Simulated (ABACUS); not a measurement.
Crystal: LiMoO2.

```
Mo O Li
1.0
     1.38464    0.79942    5.34983
    -1.38464    0.79942    5.34983
     0.00000   -1.59884    5.34983
Mo O Li
1 2 1
Direct
  0.00000 0.00000 0.00000
  0.75361 0.75361 0.75361
  0.24639 0.24639 0.24639
  0.50000 0.50000 0.50000
```

The cell comes from a database or a generator and needn't be the stable form of this composition.

* Program: ABACUS 3.10.1
* Task: single point
* Functional: PBE
* Potentials or basis: PseudoDojo NC SR 0.4.1 PBE standard
* Cutoff: 1143 eV
* Density cutoff: 4572 eV
* Basis: plane waves
* k mesh: 11 × 11 × 11
* Occupations: fermi-dirac, width 0.05 eV
* Spin: no spin polarisation

On this cell: pressure 4.1 GPa; largest force 0.030 eV/Å; band gap on the k mesh none (metal or under the smearing width).

The same run follows on a disturbed copy (atoms moved at random, drawn with an rms of 0.05 Å):

```
Mo O Li
1.0
     1.38464    0.79942    5.34983
    -1.38464    0.79942    5.34983
     0.00000   -1.59884    5.34983
Mo O Li
1 2 1
Cartesian
  0.0476 0.0182 0.0338
  -0.0212 -0.0289 12.1394
  0.0276 0.0275 3.9703
  -0.1054 -0.0443 8.0402
```

Question: What does the disturbed cell give?

Answer: The energy (extrapolated to zero smearing) moves by +12.9 meV/atom; pressure 3.2 GPa; largest force 0.788 eV/Å; band gap on the k mesh none (metal or under the smearing width).

Forces on the atoms (eV/Å):
```
Mo  -0.666 -0.282 -0.313
O    0.484  0.378 -0.236
O   -0.016 -0.177  0.482
Li   0.199  0.081  0.066
```

Stress tensor (GPa, compression positive):
```
5.36 1.30 2.88
1.30 2.68 2.97
2.88 2.97 1.45
```

Caveats: an odd number of electrons without spin polarisation forces a metal; a magnetic or distorted state may lie lower.

Timing: of two timed runs behind this (PBE single point; inputs of 4 atoms), the shorter took 1.8 min of wall time and the longer 11 min, on 4 MPI ranks of Intel Xeon Platinum 8259CL (Skylake/Cascade Lake). Launch command: `OMP_NUM_THREADS=1 mpirun -np 4 abacus > log`. The hosts were shared with other jobs.
